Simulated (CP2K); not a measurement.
The system is HgS.

```
Hg S
1.0
     4.13778    0.00000    0.00000
     2.06889    3.58342    0.00000
     2.06889    1.19447    3.37848
Hg S
1 1
Cartesian
  0.0000 0.0000 0.0000
  6.2067 3.5834 2.5339
```

Measurements of this composition are mostly on another form, of space group No. 152.

Base run:

- Program: CP2K 2026.2
- Functional: PBE
- Potentials or basis: POTENTIAL_UZH Hg GTH-PBE-q12, S GTH-PBE-q6; TZVP-MOLOPT-PBE-GTH basis
- Density cutoff: 6123 eV
- k mesh: 8 × 8 × 8
- Occupations: gaussian, width 0.012 eV
- Spin: no spin polarisation

Its results: band gap on the k mesh none (metal or under the smearing width); pressure 5.1 GPa.

Q: After a change of settings the same cell gave: band gap on the k mesh none (metal or under the smearing width); pressure 2.0 GPa. Which change was it?
A. functional from PBE to PBEsol; occupations from gaussian, width 0.012 eV to fermi-dirac, width 0.05 eV
B. occupations from gaussian, width 0.012 eV to gaussian, width 0.013 eV; ngrids from 5 to 4
C. occupations from gaussian, width 0.012 eV to gaussian, width 0.017 eV

A: A.

Caveats: the basis of atomic orbitals isn't converged, which shifts pressures, moduli and gaps; the potentials were made for another functional, which shifts forces and pressure (some runs); spin-orbit coupling is left out, which moves the levels of the heavy elements (some runs).

Wall time of the runs with 2 atoms in the input: PBE single point (4 runs), 30 to 34 s each; PBEsol band structure, 31 s. They ran on one thread of Arm Neoverse V2. Launch command of the longest: `OMP_NUM_THREADS=1 cp2k.psmp -i hgs_scf.inp -o hgs_scf.out`. Each time covers all that its run computed. The hosts were shared, so the times are rough.
